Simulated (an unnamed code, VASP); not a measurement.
**Two plane-wave programs on TiO**

The input INCAR:

```
SYSTEM = TiO
PREC = Accurate ; ENCUT = 520
EDIFF = 1E-7 ; ISMEAR = -1
SIGMA = 0.05 ; LREAL = .False.
LASPH = .True. ; NELM = 60
ALGO = Normal ; ISIF = 2
LWAVE = .False. ; LCHARG = .False.
GGA = PS ; NBANDS = 16
```

Contents of KPOINTS:

```
regular mesh
0
Gamma
  10 10 8
  0 0 0
```

File POSCAR:

```
TiO
1.0
    3.0904464648      0.0000000000      0.0000000000
   -1.5452232324      2.6764051475      0.0000000000
    0.0000000000      0.0000000000      3.3012004352
Ti O
1 1
Direct
    0.6666666667      0.3333333333      0.0000000000
    0.0000000000      0.0000000000      0.5000000000
```

File input.yaml:

```yaml
crystal:
  lattice:
    - [3.0904464648, 0.0, 0.0]
    - [-1.5452232324, 2.6764051475, 0.0]
    - [0.0, 0.0, 3.3012004352]
  atoms:
    - { symbol: Ti, position: [0.6666666667, 0.3333333333, 0.0] }
    - { symbol: O, position: [0.0, 0.0, 0.5] }
hamiltonian:
  xc: pbesol
  pseudopotentials: { kind: paw }
kpoints:
  mp_grid: { grid: [10, 10, 8] }
scf:
  occupations: { method: fermi_dirac, width: 0.05 }
output:
  forces: true
  stress: true
  eigenvalues: true
  write_density: true
  write_potential: true
  elf: true
  volumetric_format: npy
```

Change from the starting cell: volume scaled by 1.06.

Alike in both runs: task single point; functional PBEsol; k mesh 10 × 10 × 8; occupations fermi-dirac, width 0.05 eV; no spin polarisation.

```csv
,VASP,unnamed code
version,VASP 6.6.1,unnamed code
potentials or method,"VASP PAW PBE potentials, release 64 (Ti_sv, O)",unnamed-code PAW
plane-wave cutoff (eV),520,420
valence electrons in the cell,18,18
```

|  | VASP | unnamed code | unnamed code less VASP |
| --- | --- | --- | --- |
| gap on the k mesh at the Fermi level (eV) | none | none | - |
| pressure (GPa) | -41.9 | -42.0 | -0.08 |
| largest component of the traceless stress (GPa) | 12.35 | 12.29 | -0.062 |

A gap of «none» marks a metal or a gap that the smearing closes.

Caveats: semilocal functionals often make such compounds metallic where correlation or magnetic order opens a gap, which also shifts bond lengths; the cell as given lies far from equilibrium (VASP); the potentials were made for another functional, which shifts forces and pressure (VASP); the pressure holds a Pulay correction of +0.5 GPa for the finite cutoff (unnamed code); the PAW data sets come from PBE, with cores solved anew for the run's functional, which leaves a small shift of forces and pressure (unnamed code).

Time and hardware:

- unnamed code: 2.7 s of wall time on 1 thread of an Intel Xeon at 2.3 GHz, started by `dft run input.yaml --threads 1 --pin off --max-ram 3584MiB --backend cpu --events-out ev --progress --plain --runs-dir out`.

Each run was timed once on a shared host, so it is rough. A run may also have computed things that aren't shown. The unnamed code was a development build. These times show the scale of the cost.
